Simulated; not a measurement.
**SnAs: further runs on the relaxed cell**

An exercise on one series of results from a longer session: the logs are not shown, and one member is left open.

The COD entry's cell or inner coordinates are ideal or old and differ from later refinements, so a difference from it is no clean test against experiment.

Computed with an electronic-structure code (DFT r2SCAN, scalar-relativistic, plane waves, PAW, unless a step's input says otherwise).

1 further run of the same task is left out (set aside as unsound or not needed).

## The system as given

It takes space group Fm-3m (No. 225, cubic). Conventional cell: a = 5.749 Å, b = 5.749 Å, c = 5.749 Å, α = 90.00°, β = 90.00°, γ = 90.00°. Around Sn (site symmetry m-3m) lie 6 As at 2.87 Å. Around As (site symmetry m-3m) lie 6 Sn at 2.87 Å.

Coordinates:

```
CELL_PARAMETERS angstrom
0.00000 2.87426 2.87426
2.87426 0.00000 2.87426
2.87426 2.87426 0.00000
ATOMIC_POSITIONS crystal
Sn 0.00000 0.00000 0.00000
As 0.50000 0.50000 0.50000
```

This cell was relaxed beforehand with the same method: volume 23.75 Å³/atom, gap on the mesh none (metal).

Set-up of the first run:

input.yaml reads:

```yaml
crystal:
  lattice:
    - [0.0, 2.8742580769, 2.8742580769]
    - [2.8742580769, 0.0, 2.8742580769]
    - [2.8742580769, 2.8742580769, 0.0]
  atoms:
    - { symbol: Sn, position: [0.0, 0.0, 0.0] }
    - { symbol: As, position: [0.5, 0.5, 0.5] }
basis:
  ecutwfc: 500
kpoints:
  mp_grid: { grid: [12, 12, 12] }
  band_path:
    path:
      - [[0.0, 0.0, 0.0], [0.5, 0.0, 0.5], [0.625, 0.25, 0.625]]
      - [[0.375, 0.375, 0.75], [0.0, 0.0, 0.0], [0.5, 0.5, 0.5], [0.5, 0.25, 0.75], [0.5, 0.0, 0.5]]
    npoints: 14
hamiltonian:
  xc: r2scan
scf:
  occupations: { method: gaussian, width: 0.1 }
  n_extra_bands: 6
output:
  forces: true
  stress: true
  eigenvalues: true
  populations: true
  dos: { projected: true, de: 0.02, nscf_kmesh: { grid: [18, 18, 18] } }
  bader: true
  write_density: true
  write_potential: true
  elf: true
  volumetric_format: npy
```

Run with:

```console
dft run input.yaml --threads 1 --pin off --max-ram 2560MiB --backend cpu --events-out ev --progress --plain --runs-dir out
```

Among the steps run: Static run: bands, density of states and charges; The cell as listed, for comparison; Point at V/V0 = 0.97; Point at V/V0 = 1.03; The cell scaled to 0.94 of its volume; The cell scaled to 1.06 of its volume; The cell scaled to 0.91 of its volume; Volume × 1.10; Point at V/V0 = 0.88.

One of the session's tables, all rows but one given; the rest of the session is left out.

It belongs to the step «Fit of the equation of state». 

```
volume (Å³/atom)  energy above the lowest point (meV/atom)  pressure (GPa)
          20.896                                      98.1           12.48
          21.608                                      51.8            8.49
          22.321                                      21.6            5.17
          23.033                                       5.1            2.36
          23.745                                       0.0           -0.01
          24.458                                       4.6           -1.98
          25.170                                         ?               ?
          26.120                                      44.5           -5.45
```

Estimate the missing values for volume (Å³/atom) = 25.170.

Worked estimate for «energy above the lowest point (meV/atom)». A straight line through the neighbours (24.458, 4.6) and (26.120, 44.5) gives 4.6 + (44.5 − 4.6) × (25.170 − 24.458) / (26.120 − 24.458) = 21.7; a parabola fitted to 3 rows on both sides gives 16.7.

As computed: energy above the lowest point (meV/atom): 17.3; pressure (GPa): -3.64. In «energy above the lowest point (meV/atom)» the line misses by +4.4 and the parabola by -0.6.

Time and hardware: 9 of the runs behind this (r2SCAN single point; inputs of 2 atoms) needed 18 to 98 s of wall time each (median 23 s), on one thread of AMD EPYC (Zen 3). The hosts were shared, and the program was a development build.
